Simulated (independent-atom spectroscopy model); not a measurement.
Line intensities are computed for a thin foil, without absorption or detector efficiency. Only a fixed set of main lines is modelled (Kα, Kβ; from Sc Lℓ, Lη, Lα, Lβ1-4,6,15, Lγ1-3; from Gd Mα and Mβ, which are rough), and Siegbahn partners within 80 eV are merged at their weighted mean. Lines under 0.5 % are left out. Conditions: 100 keV beam, spectrum up to 20 keV.

Task: Every element of the compound shows at least one peak. Which elements are present, and in what ratio?

```
energy (keV)  relative intensity
       0.811                 6.2
       0.831                 1.5
       0.929               100.0
       0.949                25.7
       1.022                 5.0
       2.307                45.2
       2.464                 2.8
       8.041                82.9
       8.905                11.1
```

In this model the signal per atom, relative to the largest, is 1.00 for the peak at 0.929, 0.904 for the peak at 2.307.

Result: Cu₂S. Assignments: 0.811 Cu Lℓ, 0.831 Cu Lη, 0.929 Cu Lα1,2, 0.949 Cu Lβ1, 1.022 Cu Lβ3,4, 2.307 S Kα1,2, 2.464 S Kβ1,3, 8.041 Cu Kα1,2, 8.905 Cu Kβ1,3. Intensity over signal per atom gives Cu 100.0/1.00 ≈ 100, S 45.2/0.904 ≈ 50, in the ratio 2 : 1.
